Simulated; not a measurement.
## SnSeS: the effect of functional

SnSeS:

```
Sn Se S
1.0
     3.80968    0.00000    0.00000
    -1.90484    3.29928    0.00000
     0.00000    0.00000    6.44777
Sn Se S
1 1 1
Direct
  0.33333 0.66667 0.00765
  0.00000 0.00000 0.75771
  0.66667 0.33333 0.23464
```

The cell comes from a database or a generator and needn't be the stable form of this composition.

The cell isn't the ideal one: volume scaled by 1.04.

Alike in all runs:

| Quantity | Value |
| --- | --- |
| Program | unnamed code |
| Task | single point |
| Potentials or basis | all-electron LAPW, scalar-relativistic |
| Cutoff | 228 eV (chosen from the basis error) |
| Basis error allowed | 0.002 eV/atom |
| k mesh | 8 × 8 × 4 |
| Occupations | fermi-dirac, width 0.05 eV |
| Spin | no spin polarisation |

```tsv
functional	gap on the mesh (eV)	pressure (GPa)	largest force (eV/Å)
LDA	0.78	-4.5	0.43
PBEsol	0.86	-3.0	0.31
r2SCAN	?	?	?
```

What does the run with functional r2SCAN give?

gap on the mesh 1.21 eV; pressure -2.6 GPa; largest force 0.38 eV/Å.

Caveats: spin-orbit coupling is left out, which moves the levels of the heavy elements; this functional lacks dispersion, which binds the layers, so the pressure and a relaxed spacing across them are unreliable (some runs).

A k mesh can miss the band edges.

Wall times with 3 atoms in the input: LDA single point, 17 s; PBEsol single point, 17 s; r2SCAN single point, 20 s. They ran on 2 threads of Arm Neoverse V2. Launch command: `dft run input.yaml --threads 2 --pin off --max-ram 6144MiB --backend cpu --events-out ev --progress --plain --runs-dir out`. This isn't a like-for-like benchmark. The hosts were shared, and the program was a development build.
